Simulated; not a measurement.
## How much do the gradients of VO2 depend on the method?

Cell: a COD entry, ions relaxed with PBE at fixed cell.

Space group Pnma (No. 62); a = 9.3900, b = 2.9300, c = 4.8900 Å.

| site | Wyckoff | site symmetry | x | y | z |
| --- | --- | --- | --- | --- | --- |
| V | 4c | .m. | 0.1391 | 0.2500 | 0.0768 |
| O5 | 4c | .m. | 0.7703 | 0.2500 | 0.1440 |
| O9 | 4c | .m. | 0.9690 | 0.2500 | 0.7987 |

One atom of each set is listed.

First run. All values are calculated (DFT, PBE, plane waves and PAW, scalar-relativistic, collinear spin, 420 eV cutoff, Γ-centred 4×12×8 k-points, Fermi–Dirac smearing 0.05 eV), not measured. Start moments as typed (μB): 1 on each V, none on the rest.

```csv
site,V_zz (10²¹ V/m²),η,m (μB)
V,2.74,0.11,0.81
O5,-2.28,0.14,-0.07
O9,-1.24,0.73,-0.03
```

Second run. The same atoms and settings, except that the functional is r2SCAN and the cutoff is 500 eV.

Task: Given the first result, estimate the second.

Result: 

```
site   V_zz     η  change of V_zz  m (μB)
   V   4.20  0.01           +1.46    0.87
  O5  -2.15  0.11           +0.13   -0.11
  O9  -1.86  0.61           -0.62   -0.06
```

The largest change of V_zz is on V, from 2.74 to 4.20. In per cent, |V_zz| changes by +53 on V, -6 on O (all sites that start above 2). The absolute magnetisation of the cell goes from 4.9 to 5.5 μB.

With no gap above 0.1 eV, as in a metal, the gradients converge slowly in k; expect changes of a tenth or more on a denser mesh. Semilocal functionals can leave a metal where correlation in the d or f shell opens a gap in the real compound, and that would change the values at and beside V. All moments are parallel here, as the start or the cell imposes; many such compounds order antiparallel, where fields and spin densities carried over to other atoms largely cancel. The magnetic order is the one that the run reached from its start moments, not necessarily the measured one.
For the first run: At this cell the principal stresses reach 7 GPa in size with PBE, which can matter for small gradients.
For the second run: At this cell the r2SCAN pressure is -8 GPa (principal stresses up to 13 GPa in size), so with r2SCAN the cell would shrink if it were relaxed. The entry's cell may itself be off. The largest force is 0.3 eV/Å, so the atoms aren't at the calculated equilibrium and relaxing them would move these values. The program didn't check the stability of this electronic state in full, so a lower one may lie near.

Of two timed runs behind this (inputs of 12 atoms), the shorter needed 2.6 min of wall time and the longer 3.7 min, on 4 threads of Arm Neoverse V1. Launch command: `dft run input.yaml --threads 4 --pin off --max-ram 8192MiB --backend cpu --events-out ev --progress --plain --runs-dir out`. The hosts were shared with other jobs. The program was a development build.
